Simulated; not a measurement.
A plane-wave DFT run (scalar-relativistic PAW potentials unless the input names others): input and command.

```yaml
crystal:
  lattice:
    - [3.0325149647, 1.7508233312, 4.9157273042]
    - [-3.0325149647, 1.7508233312, 4.9157273042]
    - [0.0, -3.5016466624, 4.9157273042]
  atoms:
    - { symbol: Pd, position: [0.5, 0.5, 0.0] }
    - { symbol: Pd, position: [0.0, 0.5, 0.5] }
    - { symbol: Pd, position: [0.5, 0.0, 0.5] }
    - { symbol: Pb, position: [0.0, 0.0, 0.0] }
    - { symbol: Pb, position: [0.5, 0.5, 0.5] }
    - { symbol: Se, position: [0.7852962468, 0.7852962468, 0.7852962468] }
    - { symbol: Se, position: [0.2147037532, 0.2147037532, 0.2147037532] }
basis:
  ecutwfc: 420
kpoints:
  mp_grid: { grid: [0, 12, 12] }
hamiltonian:
  xc: pbe
scf:
  occupations: { method: gaussian, width: 0.1 }
  max_iter: 75
output:
  forces: true
  eigenvalues: true
  stress: true
```

```bash
dft run input.yaml --threads 1 --pin off --max-ram 2560MiB --backend cpu --events-out ev --progress --plain --runs-dir out
```

Problem. Will this input run?

Solution. The program refuses it, because of a mesh with a zero (kpoints.mp_grid.grid: [12, 12, 12] → [0, 12, 12]). With the sound run's settings it is accepted.

Abridged log:
```
Error: invalid value for `kpoints.mp_grid.grid`: each dimension must be in 1..=255
```